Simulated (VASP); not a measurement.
Set up this calculation in VASP 6.6.1, as the native input.

```
Task                   : single point
Functional             : PBE
Potentials or basis    : VASP PAW PBE potentials, release 64 (Cd, O)
Cutoff                 : 520 eV
k mesh                 : 8 × 8 × 5
Occupations            : fermi-dirac, width 0.05 eV
Spin                   : no spin polarisation
Further INCAR settings : ALGO = Normal; EDIFF = 1e-07; NBANDS = 26
```

The structure of CdO lies in POSCAR:

```
CdO
1.0
    3.6438946123      0.0000000000      0.0000000000
   -1.8219473062      3.1557053030      0.0000000000
    0.0000000000      0.0000000000      5.7284941100
Cd O
2 2
Direct
    0.3363390000      0.6683210000      1.0072060000
    0.6713530000      0.3355890000      0.5058400000
    0.3221410000      0.6518510000      0.3846780000
    0.6525010000      0.3250610000      0.8857710000
```

The cell comes from a database or a generator and needn't be the stable form of this composition.

The cell isn't the ideal one: atoms moved at random, drawn with an rms of 0.05 Å.

The input as run:

INCAR

```
SYSTEM = CdO
PREC = Accurate ; ENCUT = 520
EDIFF = 1E-7 ; ISMEAR = -1
SIGMA = 0.05 ; LREAL = .False.
LASPH = .True. ; NELM = 80
ALGO = Normal ; ISIF = 2
LWAVE = .False. ; LCHARG = .False.
GGA = PE ; NBANDS = 26
```

KPOINTS

```
Automatic mesh
0
Gamma
  8 8 5
  0 0 0
```

Potentials or basis: VASP PAW PBE potentials, release 64 (Cd, O).

Command:

```console
$ cat potpaw_PBE.64/Cd/POTCAR potpaw_PBE.64/O/POTCAR > POTCAR
$ mpirun -np 1 vasp_std > vasp.out
```

Results of the run:

```
Pressure               : 4.1 GPa
Largest force          : 0.489 eV/Å
Band gap on the k mesh : none (metal or under the smearing width)
```

It took 4.4 min on 1 thread of Intel(R) Xeon(R) Platinum 8488C (Sapphire Rapids) (shared host), peak memory 0.34 GiB.
